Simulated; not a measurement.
**PbO with Te replacing O: gradients before and after relaxing the atoms**

Start: a supercell of PbO (space group Pbcm) built from a COD entry, with all atoms left at the host's positions.

```cif
data_TePb16O15
_symmetry_space_group_name_H-M 'Cm'
_symmetry_Int_Tables_number 8
_cell_length_a 16.1088
_cell_length_b 9.5056
_cell_length_c 10.9808
_cell_angle_alpha 90.000
_cell_angle_beta 132.974
_cell_angle_gamma 90.000
loop_
_atom_site_label
_atom_site_type_symbol
_atom_site_symmetry_multiplicity
_atom_site_Wyckoff_symbol
_atom_site_fract_x
_atom_site_fract_y
_atom_site_fract_z
Pb1 Pb 2 a 0.2398 0.0000 0.6207
Pb2 Pb 2 a 0.7398 0.0000 0.6207
Pb3 Pb 2 a 0.2398 0.0000 0.1207
Pb4 Pb 2 a 0.2398 0.5000 0.1207
Pb5 Pb 4 b 0.5101 0.2500 0.3793
Pb7 Pb 4 b 0.5101 0.2500 0.8793
Pb9 Pb 4 b 0.2398 0.2500 0.8590
Pb11 Pb 4 b 0.7398 0.7500 0.3590
Pb13 Pb 2 a 0.5101 0.0000 0.1410
Pb14 Pb 2 a 0.0101 0.0000 0.1410
Pb15 Pb 2 a 0.0101 0.5000 0.6410
Pb16 Pb 2 a 0.0101 0.0000 0.6410
Te Te 2 a 0.5576 0.0000 0.3868
O18 O 2 a 0.0576 0.0000 0.3868
O19 O 2 a 0.5576 0.0000 0.8868
O20 O 2 a 0.5576 0.5000 0.8868
O21 O 4 b 0.1923 0.2500 0.6132
O23 O 4 b 0.1923 0.2500 0.1132
O25 O 4 b 0.5576 0.2500 0.2285
O27 O 4 b 0.5576 0.2500 0.7285
O29 O 2 a 0.1923 0.0000 0.7715
O30 O 2 a 0.1923 0.5000 0.7715
O31 O 2 a 0.1923 0.0000 0.2715
O32 O 2 a 0.6924 0.0000 0.2715
```

One atom of each set is listed; the run and its k-mesh use a cell of 32 atoms with edges of 9.35, 9.35, 9.35 Å.

The numbers come from a DFT calculation (PBE, plane waves and PAW, scalar-relativistic, 420 eV cutoff, Γ-centred 3×3×3 k-points, Fermi–Dirac smearing 0.01 eV).

The largest force at the start is 15 eV/Å. Relaxing the ions at fixed cell moves them by 0.950 Å at most (atom 17, Te) and 0.321 Å rms.

| site | moved (Å) | first shell before | first shell after | V_zz before (10²¹ V/m²) | η before |
| --- | --- | --- | --- | --- | --- |
| Pb2 | 0.090 | 1 Te at 2.22 Å, 1 O at 2.25 Å; also 2 O at 2.48 Å | 3 O at 2.32–2.48 Å, 1 Te at 3.05 Å; also 2 O at 3.30 Å | -102.2 | 0.32 |
| Pb3 | 0.366 | 4 O at 2.22–2.48 Å | 4 O at 2.23–2.51 Å, 1 Te at 3.12 Å; also 1 O at 3.08 Å | -40.0 | 0.38 |
| Pb5 | 0.558 | 2 O at 2.22–2.25 Å, 1 Te at 2.48 Å; also 1 O at 2.48 Å | 3 O at 2.28–2.36 Å, 1 Te at 2.95 Å | -43.7 | 0.72 |
| Pb13 | 0.332 | 1 O at 2.22 Å, 1 Te at 2.25 Å; also 2 O at 2.48 Å | 1 O at 2.25 Å, 1 Te at 2.93 Å; also 3 O at 2.54–2.86 Å | -94.4 | 0.46 |
| Pb14 | 0.266 | 4 O at 2.22–2.48 Å | 4 O at 2.23–2.49 Å; also 1 O at 2.91 Å | -37.2 | 0.40 |
| Pb15 | 0.179 | 4 O at 2.22–2.48 Å | 4 O at 2.31–2.49 Å, 1 Te at 3.09 Å | -37.9 | 0.52 |
| Te | 0.950 | 4 Pb at 2.22–2.48 Å | 6 Pb at 2.93–3.12 Å | 5.71 | 0.25 |
| O19 | 0.212 | 4 Pb at 2.22–2.48 Å | 4 Pb at 2.22–2.45 Å; also 1 Pb at 2.86 Å | 3.65 | 0.22 |
| O20 | 0.480 | 4 Pb at 2.22–2.48 Å | 4 Pb at 2.29–2.45 Å; also 1 Pb at 2.91 Å | 3.57 | 0.19 |
| O23 | 0.064 | 4 Pb at 2.22–2.48 Å | 4 Pb at 2.28–2.51 Å | 3.46 | 0.29 |
| O29 | 0.116 | 4 Pb at 2.22–2.48 Å | 4 Pb at 2.27–2.52 Å; also 1 Pb at 3.08 Å | 3.25 | 0.34 |
| O30 | 0.164 | 4 Pb at 2.22–2.48 Å | 4 Pb at 2.31–2.47 Å | 3.88 | 0.35 |

Problem. What are V_zz and η after the relaxation?

Solution. 

```csv
site,V_zz after,η after,change of V_zz
Pb2,-25.3,0.42,–
Pb3,-32.2,0.47,+7.81
Pb5,27.0,0.67,–
Pb13,28.9,0.93,–
Pb14,-40.5,0.33,-3.30
Pb15,-22.1,0.90,+15.75
Te,4.84,0.20,–
O19,2.36,0.23,-1.29
O20,-2.43,0.91,–
O23,3.43,0.10,-0.03
O29,4.96,0.26,+1.71
O30,3.07,0.94,-0.81
```

The largest change of V_zz along a kept axis is on Pb15, from -37.9 to -22.1. The whole tensor moves most on Pb2, by 102.13 along its most changed direction. In per cent, |V_zz| changes by -42 to +9 on Pb, -35 to +53 on O (all sites that start above 0.5, bar those whose gradient vanishes or changes sign or whose main axis turns by over 40°). Where |V_zz| stays above 0.1 and the axes keep their order, η moves most on O30, from 0.35 to 0.94. On Pb14, O23 V_xx and V_yy change places (or their axes turn by over 50°), so the two values of η hide a larger change. On Pb2, Pb13, Pb5, Te, O20 the largest principal value lies along another axis in the second run, so the two V_zz can't be compared directly. The table leaves out 12 of the 24 sites, with |V_zz| up to 39.86; their tensors move by 20.49 at most along any direction. The statements above cover all sites. The host's own positions weren't relaxed first, so part of the change far from the defect can be the host's relaxation.

The defect repeats with the cell of 32 atoms, so it feels its images: sites between two images don't show the values beside a lone defect, and zeros or small values of η there can come from the images' arrangement. O and Pb carry a gradient in the pure host already, so the values there aren't the defect's effect alone. Spin–orbit coupling is left out, which by the program's warning shifts gradients at and beside heavy atoms such as Pb by some per cent, and by up to a factor of two.
Before: The cell keeps the host's lattice, where the PBE pressure is 14 GPa. The neighbours have not yet relaxed around the defect (largest force 15 eV/Å), so the values at and beside it are those of a strained start, not of the defect in a real crystal.
After: The relaxation keeps the site symmetry m of the start, so the impurity can move only within its mirror plane; a start off the site could end lower. The cell keeps the host's lattice, where the PBE pressure is 6 GPa.

Time and hardware: of two timed runs behind this (inputs of 32 atoms), the shorter took 80 s of wall time and the longer 7.8 min, on 4 threads of Intel Xeon at 2.7 GHz. Launch command: `dft run input.yaml --threads 4 --pin off --max-ram 8192MiB --backend cpu --events-out ev --progress --plain --runs-dir out`. The machines were shared, so the times are rough. The program was a development build.
